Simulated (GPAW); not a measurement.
Runs of GPAW 26.7.0 on Co3W. It takes space group Pm-3m (No. 221, cubic). Conventional cell: a = 3.567 Å, b = 3.567 Å, c = 3.567 Å, α = 90.00°, β = 90.00°, γ = 90.00°. W (site symmetry m-3m) has 12 Co at 2.52 Å as nearest neighbours. Co (site symmetry 4/mmm) is surrounded by 4 W at 2.52 Å and 8 Co at 2.52 Å. The cell comes from a database or a generator and needn't be the stable form of this composition.

```csv
level,gap on the mesh (eV),pressure (GPa),moment (μB),relaxed volume (Å³/atom)
PBEsol+D3(BJ),none,0.0,(b),10.94
PBEsol,none,0.1,0.43,(c)
PBEsol+D3(BJ)+ATM,none,0.0,0.37,(a)
PBEsol+D4,none,0.2,0.39,11.06
PBEsol+D3,none,0.0,0.37,10.97
```

Alike in all rows: task relaxation of cell and atoms; potentials or basis PAW data sets generated in the run's folder for this functional, pw; spin collinear, ferromagnetic start; cell relaxed; k mesh 6 × 6 × 6; cutoff (eV) 600; smearing fermi-dirac 0.05 eV.

Estimate the missing entries.

(a) 11.00; (b) 0.36; (c) 11.20.

Caveats: each step starts from the last one's moments, so a moment once lost doesn't come back; the real-space grid changes only in steps as the cell moves; pairwise dispersion overbinds metals, which lowers pressure and volume (some runs).

A k mesh can miss the band edges, and the runs leave out spin-orbit coupling on W.

A gap of «none» marks a metal or a gap under the smearing width.

Time and hardware: 5 timed runs behind this (inputs of 4 atoms) needed 2.9 to 3.4 min of wall time each (median 3.4 min), on one thread of Arm Neoverse V2. For example: PBEsol+D4 cell relaxation, 2.9 min; PBEsol cell relaxation, 3 min; PBEsol+D3 cell relaxation, 3.4 min; PBEsol+D3(BJ) cell relaxation, 3.4 min. This isn't a like-for-like benchmark. The hosts were shared, so the times are rough.
